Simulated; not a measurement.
Pb: equation of state with LDA

The system is Pb.

```
CELL_PARAMETERS angstrom
3.52437 0.00000 0.00000
-1.76218 3.05219 0.00000
0.00000 0.00000 11.49524
ATOMIC_POSITIONS crystal
Pb 0.66667 0.33333 0.75000
Pb 0.00000 0.00000 0.50000
Pb 0.33333 0.66667 0.25000
Pb 0.00000 0.00000 0.00000
```

This isn't the form of Pb at room conditions, which is fcc.

| Quantity | Value |
| --- | --- |
| Program | unnamed code |
| Task | equation of state |
| Functional | LDA |
| Potentials or basis | built-in PAW |
| Cutoff | 420 eV |
| Density cutoff | 1680 eV |
| k mesh | 9 × 9 × 3 |
| Occupations | fermi-dirac, width 0.05 eV |
| Spin | no spin polarisation |

| Property | Result |
| --- | --- |
| Equilibrium volume | 28.93 Å³/atom (rough: see the caveat) |
| Bulk modulus at fixed shape and positions | 53 GPa (rough) |

Energy against volume, from the lowest point:
```
volume (Å³/atom)  energy (meV/atom)
          29.059               0.00
          29.677               2.96
          30.295               9.71
          30.914              19.80
          31.532              32.85
          32.150              48.53
          32.769              66.53
```

All runs of the series together: 42 s on 2 threads of Intel(R) Xeon(R) Processor @ 2.50GHz (Skylake/Cascade Lake) (shared host).

Caveat: the minimum lies near or beyond the end of the volumes run; the cell was scaled at fixed shape and fractional positions, which overstates the stiffness of a crystal with free parameters, most of all of layers and chains. Spin-orbit coupling is left out, which matters for the levels of Pb.
